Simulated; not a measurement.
All numbers below come from DFT PBE, scalar-relativistic, plane waves, PAW. All cells share a 420 eV cutoff and Γ-centred k meshes spaced at most about 0.3 Å⁻¹ (about 0.25 or finer for metals, 2π included). No spin polarisation.

All energies are static (0 K, no zero-point motion).

Two relaxed structures of Ti₂Ga:

A.

Space group P6/mmm (No. 191). a = 4.548 Å, b = 4.548 Å, c = 2.689 Å, α = 90.00°, β = 90.00°, γ = 120.00°
```tsv
atom	site	symmetry	x	y	z
Ti	2d	-6m2	0.3333	0.6667	0.5000
Ga	1a	6/mmm	0.0000	0.0000	0.0000
```

B.

Space group Fm-3m (No. 225). a = 6.087 Å, b = 6.087 Å, c = 6.087 Å, α = 90.00°, β = 90.00°, γ = 90.00°
```tsv
atom	site	symmetry	x	y	z
Ti	8c	-43m	0.2500	0.7500	0.7500
Ga	4a	m-3m	0.0000	0.0000	0.0000
```

**Question.** Which would you expect to be lower, and how large is the difference?

**Answer.** A is lower, by 161 meV/atom. A has space group P6/mmm (No. 191), 16.1 Å³/atom and no gap on its mesh; B has the fluorite type, space group Fm-3m (No. 225), 18.8 Å³/atom and no gap. Counting all near atoms (those within 1.25 times the shortest distance at each site; a plus sign parts nearer from farther groups), A has Ti 11, Ga 14 and B has Ti 4+6, Ga 8. The denser one is the lower, and pressure would at first widen the difference. Both come from invented guesses. The lowest form computed isn't among them: it has the Ni2In type, space group P6_3/mmc (No. 194), 16.2 Å³/atom, is reached from a cell as deposited in COD and lies 264 meV/atom below the best shown.

Cells relaxed within their symmetry can be saddle points. Some types were kept out of the candidates beforehand, so the set may lack a known form.
